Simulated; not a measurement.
**MnTlCl3: do energies and stresses tell the same story?**

All numbers below come from an electronic-structure code, DFT PBE, scalar-relativistic, plane waves, PAW.

Plane waves to 420 eV, a k mesh through Γ of 6×6×6 on the computed 5-atom cell and Gaussian smearing (0.02 eV); collinear spin from starting moments 4.83 0 0 0 0 μB.

Relaxed cell: Pm-3m, a = 5.069 Å, b = 5.069 Å, c = 5.069 Å, α = 90.00°, β = 90.00°, γ = 90.00°, 5 atoms in the primitive cell. Whether it is the stable form of this composition wasn't checked.

Energies at zero smearing and pressures from the stress tensor, at volumes with shape and atoms relaxed:
```csv
V (Å³/atom),E − E(first) (meV/atom),P (GPa)
22.927,0.00,5.81
23.709,-23.72,3.96
24.490,-39.13,2.40
25.272,-47.53,1.08
26.054,-50.01,-0.03
26.835,-47.48,-0.98
27.617,-40.72,-1.77
28.659,-26.25,-2.65
```

Check P = −dE/dV between neighbouring volumes, and get the bulk modulus from the pressures alone.

With 1 eV/Å³ = 160.2 GPa:
```
middle V (Å³/atom)  −ΔE/ΔV (GPa) mean P (GPa)
            23.318         4.862         4.889
            24.100         3.160         3.181
            24.881         1.722         1.741
            25.663         0.508         0.524
            26.444        -0.518        -0.505
            27.226        -1.386        -1.374
            28.138        -2.225        -2.209
```

The two differ by 0.03 GPa at most. The mean of two end pressures misses the average over a step by about ΔV² P″/12, up to 0.03 GPa here; with that taken off 0.00 GPa remains. Around V = 26.054 Å³/atom, the two neighbours give B = −V ΔP/ΔV = 26.054 × 2.06 / 1.563 = 34.3 GPa, against B0 = 34.3 GPa from the Birch–Murnaghan fit of the energies.

Spin-orbit coupling is left out, which matters for the bands of heavy elements. The cell holds one magnetic atom, so it can only be ferromagnetic; an antiferromagnetic order may lie lower.

Only this magnetic start was tried.

Symmetry holds off the tilts and polar distortions that many cubic perovskites undergo.

Time and hardware: 9 of the runs behind this (inputs of 5 atoms) took 15 to 67 s of wall time each (median 16 s), on one thread of Arm Neoverse V2. Of these: PBE single point (7 runs), 15 to 16 s each; PBE cell relaxation, 28 s. Launch command: `dft run input.yaml --threads 1 --pin off --max-ram 2560MiB --backend cpu --events-out ev --progress --plain --runs-dir out`. This isn't a like-for-like benchmark. The hosts were shared, and the program was a development build.
